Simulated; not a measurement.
# How much do the gradients of Ca7H12Cl2 depend on the method?

Cell: a computed structure from the Materials Project (it need not be an observed phase).

Space group P-6 (No. 174); a = 9.3152, c = 3.6719 Å, γ = 120.00°.

| site | Wyckoff | site symmetry | x | y | z |
| --- | --- | --- | --- | --- | --- |
| Ca1 | 1f | -6.. | 0.6667 | 0.3333 | 0.5000 |
| Ca2 | 3k | m.. | 0.0777 | 0.4386 | 0.5000 |
| Ca5 | 3j | m.. | 0.7814 | 0.0514 | 0.0000 |
| H8 | 3k | m.. | 0.3913 | 0.1759 | 0.5000 |
| H10 | 3k | m.. | 0.3021 | 0.3921 | 0.5000 |
| H14 | 3j | m.. | 0.5649 | 0.1182 | 0.0000 |
| H15 | 3j | m.. | 0.0575 | 0.2854 | 0.0000 |
| Cl20 | 1b | -6.. | 0.0000 | 0.0000 | 0.5000 |
| Cl21 | 1c | -6.. | 0.3333 | 0.6667 | 0.0000 |

One atom of each set is listed.

First run. Method: Kohn–Sham DFT, PBE, plane waves and PAW, scalar-relativistic, 420 eV cutoff, Γ-centred 4×4×8 k-points, Fermi–Dirac smearing 0.05 eV.

```json
{"site": "Ca1", "V_zz (10²¹ V/m²)": "1.61", "η": "0.00"}
{"site": "Ca2", "V_zz (10²¹ V/m²)": "-0.74", "η": "0.01"}
{"site": "Ca5", "V_zz (10²¹ V/m²)": "1.56", "η": "0.09"}
{"site": "H8", "V_zz (10²¹ V/m²)": "0.074", "η": "0.57"}
{"site": "H10", "V_zz (10²¹ V/m²)": "0.040", "η": "0.77"}
{"site": "H14", "V_zz (10²¹ V/m²)": "-0.025", "η": "0.92"}
{"site": "H15", "V_zz (10²¹ V/m²)": "-0.057", "η": "0.30"}
{"site": "Cl20", "V_zz (10²¹ V/m²)": "1.08", "η": "0.00"}
{"site": "Cl21", "V_zz (10²¹ V/m²)": "1.45", "η": "0.00"}
```

Second run. The same atoms and settings, except that the functional is r2SCAN and the cutoff is 500 eV.

Problem. What does the second run give?

Solution. 

```
site    V_zz     η  change of V_zz
 Ca1    1.63  0.00           +0.02
 Ca2   -0.76  0.02           -0.02
 Ca5    1.57  0.06           +0.01
  H8   0.074  0.56            0.00
 H10   0.040  0.80            0.00
 H14   0.025  0.98               –
 H15  -0.057  0.31            0.00
Cl20    1.11  0.00           +0.03
Cl21    1.39  0.00           -0.06
```

The largest change of V_zz along a kept axis is on Cl21, from 1.45 to 1.39. In per cent, |V_zz| changes by +1 to +3 on Ca, -4 to +3 on Cl (all sites that start above 0.5). On H14 the largest principal value lies along another axis in the second run, so the two V_zz can't be compared directly.

Timing: of two timed runs behind this (inputs of 21 atoms), the shorter took 47 s of wall time and the longer 89 s, on one thread of Arm Neoverse V2. Launch command: `dft run input.yaml --threads 1 --pin off --max-ram 2560MiB --backend cpu --events-out ev --progress --plain --runs-dir out`. The hosts were shared, so the times are rough. The program was a development build.
